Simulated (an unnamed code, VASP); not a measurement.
# Si31C31N: VASP beside the unnamed code, part 2 of 2

Aim: how closely do two programs agree when they are given the same cell, functional and k mesh? The cell is taken from a series of runs on this material, whose earlier steps may have relaxed, scaled, displaced or heated it; both programs get it as it stands.

VASP 6.6.1 and the unnamed code.

So far: Starting point; the unnamed code: single point, PBE.

### 3. VASP: single point, PBE

Level of this step: PBE, spin-polarised from a ferromagnetic start; plane waves and PAW (Si, C, N) (VASP).

The same cell, functional, mesh and smearing now go to VASP, with its own data sets.

Lines of VASP's logs that name or quote its potential files are left out.

File INCAR:

```
SYSTEM = Si31C31N
PREC = Accurate
ENCUT = 520
EDIFF = 1E-06
NELM = 200
ISMEAR = -1
SIGMA = 0.01
LREAL = Auto
ALGO = Normal
GGA = PE
NELECT = 254
NBANDS = 176
ISPIN = 2
MAGMOM = 0 -0 -0 -0 0.01 -0 -0 0 0 -0 0 -0 0 -0 0 0 0 0 -0 -0 0 0 -0 0 0 -0 -0 -0 0 0 -0 0 0 0 0 0 0 0 0.02 0.03 0.29 0.02 0 0 0 0 0.02 0.29 0.03 0.02 0 0 0 0 0 0 0 0 0.28 0.02 0.02 0.02 0
LORBIT = 11
LWAVE = .FALSE.
LCHARG = .FALSE.
ISIF = 2
ISYM = 2
NUPDOWN = 2
LASPH = .TRUE.
GGA_COMPAT = .FALSE.
KPAR = 2
```

File POSCAR:

```
Si31C31N
1.0
    8.7594567951      0.0000000000      0.0000000000
    0.0000000000      0.0000000000     -8.7594567951
    0.0000000000      8.7594567951      0.0000000000
Si C N
31 31 1
Direct
    0.9998379270      0.9998379270      0.9999503357
    0.0003474016      0.2504729624      0.2509598386
    0.2504729624      0.0003474016      0.2509598386
    0.2499309241      0.2499309241      0.0006564990
    0.9998322683      0.9998322683      0.5003130712
    0.9994581124      0.2496400834      0.7501625394
    0.2496400834      0.9994581124      0.7501625394
    0.2510178863      0.2510178863      0.5051413329
    0.0000253539      0.5002067341      0.9994476749
    0.0010719700      0.7499504511      0.2495322820
    0.2525068293      0.5009239785      0.2517448257
    0.2502242528      0.7486451286      0.9994073417
    0.0000478756      0.5000201143      0.4998135785
    0.0000148227      0.7486121937      0.7495589401
    0.2515936021      0.4945342112      0.7482662842
    0.2529140874      0.7481838814      0.5000560153
    0.5002067341      0.0000253539      0.9994476749
    0.5009239785      0.2525068293      0.2517448257
    0.7499504511      0.0010719700      0.2495322820
    0.7486451286      0.2502242528      0.9994073417
    0.5000201143      0.0000478756      0.4998135785
    0.4945342112      0.2515936021      0.7482662842
    0.7486121937      0.0000148227      0.7495589401
    0.7481838814      0.2529140874      0.5000560153
    0.5001222599      0.5001222599      0.0000452057
    0.5007919538      0.7493217749      0.2509143150
    0.7493217749      0.5007919538      0.2509143150
    0.7499927021      0.7499927021      0.9985862664
    0.5004706318      0.7480771689      0.7469487215
    0.7480771689      0.5004706318      0.7469487215
    0.7488610289      0.7488610289      0.4987619667
    0.1250560672      0.1250560672      0.1257236628
    0.1275366043      0.3752962710      0.3776318236
    0.3752962710      0.1275366043      0.3776318236
    0.3752027364      0.3752027364      0.1251050500
    0.1240046699      0.1240046699      0.6254608803
    0.1244409615      0.3747245153      0.8759384124
    0.3747245153      0.1244409615      0.8759384124
    0.1250195317      0.6242075982      0.1243104681
    0.1249490308      0.8758185856      0.3756890699
    0.3669779771      0.6363114939      0.3649271475
    0.3756082354      0.8761151010      0.1238862635
    0.1276406058      0.6225660338      0.6251773806
    0.1248667266      0.8743469932      0.8751146198
    0.3752547774      0.6225308723      0.8726061042
    0.3749545258      0.8757971993      0.6254346582
    0.6242075982      0.1250195317      0.1243104681
    0.6363114939      0.3669779771      0.3649271475
    0.8758185856      0.1249490308      0.3756890699
    0.8761151010      0.3756082354      0.1238862635
    0.6225660338      0.1276406058      0.6251773806
    0.6225308723      0.3752547774      0.8726061042
    0.8743469932      0.1248667266      0.8751146198
    0.8757971993      0.3749545258      0.6254346582
    0.6258470982      0.6258470982      0.1242963053
    0.6257621301      0.8765644432      0.3743419801
    0.8765644432      0.6257621301      0.3743419801
    0.8751988784      0.8751988784      0.1247498603
    0.6358719688      0.6358719688      0.6328081626
    0.6241280978      0.8754139400      0.8748991167
    0.8754139400      0.6241280978      0.8748991167
    0.8756235663      0.8756235663      0.6245100560
    0.3587121915      0.3587121915      0.6403525418
```

File KPOINTS:

```
Points of the shifted mesh
8
Reciprocal
 0.2500000000  0.2500000000  0.2500000000 1
 0.2500000000  0.2500000000  0.7500000000 1
 0.2500000000  0.7500000000  0.2500000000 1
 0.2500000000  0.7500000000  0.7500000000 1
 0.7500000000  0.2500000000  0.2500000000 1
 0.7500000000  0.2500000000  0.7500000000 1
 0.7500000000  0.7500000000  0.2500000000 1
 0.7500000000  0.7500000000  0.7500000000 1
```

The projector-augmented-wave data sets are Si, C and N (PBE family, release 64).

Run with:

```bash
mpirun -np 8 vasp_std
```

Numbers of over 12 decimals in the logs are rounded to 6 here.

Output:

```text
[banner, memory and clock lines left out]
running    8 mpi-ranks, on    1 nodes
[...]
|                                                                             |
|           W    W    AA    RRRRR   N    N  II  N    N   GGGG   !!!           |
|           W    W   A  A   R    R  NN   N  II  NN   N  G    G  !!!           |
|           W    W  A    A  R    R  N N  N  II  N N  N  G       !!!           |
|           W WW W  AAAAAA  RRRRR   N  N N  II  N  N N  G  GGG   !            |
|           WW  WW  A    A  R   R   N   NN  II  N   NN  G    G                |
|           W    W  A    A  R    R  N    N  II  N    N   GGGG   !!!           |
|                                                                             |
|     For optimal performance we recommend to set                             |
|       NCORE = 2 up to number-of-cores-per-socket                            |
|     NCORE specifies how many cores store one orbital (NPAR=cpu/NCORE).      |
|     This setting can greatly improve the performance of VASP for DFT.       |
[...]
DAV:   2    -0.430117571432E+03   -0.12201E+04   -0.11512E+04  6920   0.234E+02
DAV:   3    -0.517529050871E+03   -0.87411E+02   -0.86432E+02  6920   0.591E+01
DAV:   4    -0.519628562158E+03   -0.20995E+01   -0.20909E+01  6960   0.992E+00
DAV:   5    -0.519690480359E+03   -0.61918E-01   -0.61848E-01  6872   0.167E+00BRMIX: very serious problems
 the old and the new charge density differ
 old charge density:   253.00000 new  254.00000
BRMIX: very serious problems
 the old and the new charge density differ
 old charge density:   253.00000 new  254.00000
    0.488E+01
DAV:   6    -0.464183911725E+03    0.55507E+02   -0.18102E+02  6600   0.227E+01    0.217E+01
DAV:   7    -0.462934982684E+03    0.12489E+01   -0.15492E+01  7040   0.710E+00    0.968E+00
DAV:   8    -0.462729079506E+03    0.20590E+00   -0.12339E+00  6696   0.252E+00    0.332E+00
DAV:   9    -0.462704406260E+03    0.24673E-01   -0.18402E-01  6648   0.127E+00    0.109E+00
[...]
DAV:  15    -0.462710318460E+03   -0.65580E-05   -0.35395E-05  6528   0.146E-02    0.137E-02
DAV:  16    -0.462710320134E+03   -0.16731E-05   -0.49250E-06  6304   0.479E-03    0.746E-03
DAV:  17    -0.462710320399E+03   -0.26583E-06   -0.16364E-06  4280   0.318E-03
   1 F= -.46271032E+03 E0= -.46271032E+03  d E =-.324673E-13  mag=     2.0000
```

Parts of OUTCAR (step 3):

```text
  FREE ENERGIE OF THE ION-ELECTRON SYSTEM (eV)
  ---------------------------------------------------
  free  energy   TOTEN  =      -462.7103203994 eV

  energy  without entropy=     -462.7103203994  energy(sigma->0) =     -462.71032040

 magnetization (x)
# of ion       s       p       d       tot
------------------------------------------
    1       -0.000  -0.000   0.000  -0.000
    2       -0.000  -0.001   0.000  -0.001
    3       -0.000  -0.001   0.000  -0.001
    4       -0.000  -0.000   0.000  -0.001
    5        0.002   0.007   0.000   0.008
    6       -0.000  -0.000   0.000  -0.001
    7       -0.000  -0.000   0.000  -0.001
    8        0.000   0.000   0.000   0.000
    9        0.002   0.006   0.000   0.008
   10       -0.000  -0.001   0.000  -0.001
   11       -0.001  -0.002   0.000  -0.004
   12       -0.000  -0.001   0.000  -0.001
   13       -0.000   0.000   0.000  -0.000
[...]
--------------------------------------------------
tot          0.084   0.920   0.000   1.004
```

The run ends at a pressure of 2.40 GPa, with forces up to 0.15 eV/Å.

### 4. Comparison

Known differences besides the potentials themselves: VASP starts from the moments at which the unnamed code ended; the cutoff is 420 eV in the unnamed code and 520 eV in VASP (PREC = Accurate, projectors in real space); site moments are counted in spheres of each program's own size. Total energies have different zeros and are not compared.

Both answers:

```csv
quantity,unnamed code,VASP,difference
"total moment, fixed by the input (μB)",2.00,2.00,0.00
moment on C41 (μB),0.28,0.27,+0.01
moment on C48 (μB),0.28,0.27,+0.01
moment on C59 (μB),0.28,0.27,+0.01
```

Forces on 10 of the 63 atoms, those with the largest forces and the largest differences (eV/Å; atoms numbered as in POSCAR):

```csv
atom,"unnamed code x, y, z","VASP x, y, z"
Si9,"0.037, 0.039, 0.080","0.037, 0.043, 0.081"
Si10,"0.048, 0.076, -0.060","0.046, 0.076, -0.061"
Si11,"0.115, 0.092, 0.042","0.115, 0.092, 0.041"
Si18,"-0.042, 0.092, -0.115","-0.041, 0.092, -0.115"
Si19,"0.060, 0.076, -0.048","0.061, 0.076, -0.046"
C41,"-0.024, -0.103, 0.086","-0.016, -0.103, 0.085"
C42,"-0.010, -0.021, 0.046","-0.018, -0.014, 0.052"
C48,"-0.086, -0.103, 0.024","-0.085, -0.103, 0.016"
C50,"-0.046, -0.021, 0.010","-0.052, -0.014, 0.018"
N63,"0.029, 0.067, -0.029","0.023, 0.074, -0.023"
```

The forces differ by 3.5 meV/Å r.m.s., which is 8.3 % of the r.m.s. force of 0.042 eV/Å (both taken over all components). The cell carries a charge of -1 e against a uniform background, so its pressure also hangs on how the neutralising background is counted, and in a defect's cell a gap may be the spacing between its levels.

### 5. Results

| Item | Value |
| --- | --- |
| r.m.s. force difference (single point, PBE) | 3.5 meV/Å |

The r.m.s. force difference is 3.5 meV/Å (single point, PBE), within the 12 meV/Å picked in this series as the mark of a large difference. Such differences can come from data sets, numerical settings and the points named under the comparisons, not from the functional's error against experiment.

[Lines on the potential files, build, host, timing and source positions are cut from VASP's logs without a mark.]

[Logs are printed without paths, hosts, clocks, repeated set-up lines and the standing remarks that a program may print on its own settings, such as how far it seeks lower states.]

[Hosts, paths, dates, database ids (printed as entryN), source tags and the programs' standing remarks are cut or masked in the printed files.]

[VASP runs that did not converge can be left out without a line of their own.]
